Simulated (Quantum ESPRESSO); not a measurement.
# ZnO (zincite) in Quantum ESPRESSO: convergence with number of bands

Input of the first run (number of bands 32); the others differ in this setting and in those tied to it:

The input pw.in:

```
&CONTROL
  calculation = 'scf'
  prefix = 'pwscf'
  outdir = './tmp'
  pseudo_dir = './pseudo'
  tprnfor = .true.
  tstress = .true.
  disk_io = 'nowf'
/
&SYSTEM
  ibrav = 0
  nat = 4
  ntyp = 2
  ecutwfc = 45
  ecutrho = 360
  nbnd = 32
  occupations = 'smearing'
  smearing = 'fd'
  degauss = 0.00999582
/
&ELECTRONS
  conv_thr = 8d-10
  electron_maxstep = 120
  mixing_beta = 0.5
/
ATOMIC_SPECIES
Zn    65.3800 zn_lda_v1.uspp.F.UPF
O     15.9990 o_lda_v1.2.uspp.F.UPF
CELL_PARAMETERS angstrom
   3.2493080000    0.0000000000    0.0000000000
  -1.6246540000    2.8139832727    0.0000000000
   0.0000000000    0.0000000000    5.2057090000
ATOMIC_POSITIONS crystal
Zn     0.6756670000    0.2991970000   -0.0151680000
Zn     0.3936010000    0.7372010000    0.4791240000
O      0.3377690000    0.6461460000    0.8820160000
O      0.6622840000    0.3275280000    0.3914240000
K_POINTS automatic
6 6 4 0 0 0
```

Potentials or basis: GBRV 1.5 LDA.

Launch:

```bash
$ OMP_NUM_THREADS=1 pw.x -in pw.in > pw.out
```

The cell isn't the ideal one: atoms moved at random, drawn with an rms of 0.15 Å.

Hardware: 1 thread of Intel(R) Xeon(R) Processor @ 2.70GHz, with other jobs on the host.

```csv
number of bands,"energy less the tightest run, at zero smearing (meV/atom)",largest force (eV/Å),SCF cycles,CPU time (s),peak memory (GiB)
32,0.00,3.745,10,81,0.22
33,0.00,3.746,10,80,0.23
34,0.00,3.747,10,97,0.23
36,0.00,3.747,10,100,0.23
40,0.00,3.745,11,110,0.24
48,0.00,3.745,11,150,0.25
```

Against the tightest run, the energy stays within 1 meV/atom from 32 on; the largest force stays within 0.005 eV/Å from 32 on. The tightest run that finished is the yardstick and may itself not be fully converged.

The version of Quantum ESPRESSO was 7.5.
